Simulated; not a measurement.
Input and command of a plane-wave DFT calculation:

```yaml
crystal:
  lattice:
    - [0.0, -7.7921502857, 5.5019999343]
    - [0.0, 7.7921502857, 5.5019999343]
    - [-7.7921502857, 0.0, -5.5019999343]
  atoms:
    - { symbol: Al, position: [0.5000527177, 0.2481710054, 0.2514024126] }
    - { symbol: Al, position: [0.2520842051, 0.5035435056, 0.2512802546] }
    - { symbol: Al, position: [0.7481677755, -8.19381e-05, 0.2513251967] }
    - { symbol: Al, position: [1.0035686374, 0.7517386727, 0.2511644844] }
    - { symbol: Al, position: [0.7485342877, 0.4964336629, 0.7478764427] }
    - { symbol: Al, position: [0.9966556671, 0.2482060213, 0.7479369681] }
    - { symbol: Al, position: [0.5003936599, 0.7516700495, 0.7478431313] }
    - { symbol: Al, position: [0.2518435351, 6.34192e-05, 0.7478979129] }
    - { symbol: Ni, position: [0.5000988321, -3.10917e-05, 0.4996200963], spin: 1.0 }
    - { symbol: Ga, position: [0.2515362855, 0.2483786149, 0.4994314694] }
    - { symbol: Ga, position: [0.7484890797, 0.7513243957, 0.4994597738] }
    - { symbol: Ga, position: [7.15182e-05, 0.4998531174, 0.4994561587] }
    - { symbol: Ga, position: [0.7486367676, 0.2484500066, 0.9964624933] }
    - { symbol: Ga, position: [0.0001983672, 4.1468e-05, 0.9995775852] }
    - { symbol: Ga, position: [0.5001390025, 0.4998489955, 0.9994753495] }
    - { symbol: Ga, position: [0.2518627514, 0.7517044526, 1.0027153242] }
    - { symbol: P, position: [0.2512832037, 0.0005499404, -0.0011294058] }
    - { symbol: P, position: [0.0015073466, 0.251995338, 0.0004334493] }
    - { symbol: P, position: [0.5007248214, 0.7510952648, -0.0011643569] }
    - { symbol: P, position: [0.7521078467, 0.5012617903, 0.000269442] }
    - { symbol: P, position: [0.5002900063, 0.2392712312, 0.4995541419] }
    - { symbol: P, position: [0.7393872466, 0.00010128, 0.4996884077] }
    - { symbol: P, position: [0.2513611734, 0.5002013041, 0.4995454268] }
    - { symbol: P, position: [0.000319295, 0.7511137022, 0.4995240774] }
    - { symbol: P, position: [0.7489670646, 0.2488575647, 0.2486435865] }
    - { symbol: P, position: [0.4996161894, 0.4986043415, 0.2501281946] }
    - { symbol: P, position: [0.9986804646, 0.9993573236, 0.2500942107] }
    - { symbol: P, position: [0.2608405753, 0.7607293886, 0.260393358] }
    - { symbol: P, position: [1.0001064615, 0.4998144668, 0.7505336406] }
    - { symbol: P, position: [0.2481501578, 0.2487743668, 0.7488318298] }
    - { symbol: P, position: [0.7490857548, 0.7479667444, 0.7489000398] }
    - { symbol: P, position: [0.4999992689, 0.9997930871, 0.7388501379] }
  host:
    lattice:
      - [3.8960751429, 0.0, 0.0]
      - [0.0, 3.8960751429, 0.0]
      - [0.0, 0.0, 5.5019999343]
    atoms:
      - { symbol: Al, position: [0.5, 0.5, 0.5] }
      - { symbol: Ga, position: [0.0, 0.0, 0.0] }
      - { symbol: P, position: [0.0, 0.5, 0.2511565554] }
      - { symbol: P, position: [0.5, 0.0, 0.7488434446] }
basis:
  ecutwfc: 420
  xc_grid: 2
kpoints:
  mp_grid: { grid: [2, 2, 2], shift: [0.5, 0.5, 0.5] }
hamiltonian:
  xc: pbe
scf:
  occupations: { method: gaussian, width: 0.01 }
output:
  forces: true
  stress: false
  eigenvalues: true
  populations: true
  charged_corrections:
    defect_position: [0.5, 0.0, 0.5]
    epsilon: [[11.5754, 0.0, 0.0], [0.0, 11.5754, 0.0], [0.0, 0.0, 11.6347]]
  write_density: true
  write_potential: true
  elf: true
  volumetric_format: npy
magnetization:
  spin_polarized: true
relax:
  adjacent_minimum: "off"
  f_tol: 0.025
  max_steps: 45
```

```bash
dft run input.yaml --threads 4 --pin off --max-ram 10240MiB --backend cpu --events-out ev --progress --plain --runs-dir out
```

Processor: Arm Neoverse V2, 4 threads, on a host shared with other jobs.

Task: Estimate time, memory and problem size.

Result: About 86 s on 4 threads of Arm Neoverse V2, with other jobs on the host, peak memory 2.2 GiB. It solves 139 bands at 4 k points (the mesh reduced by symmetry) with about 13067 plane waves, in 17 SCF iterations over 2 ionic steps.
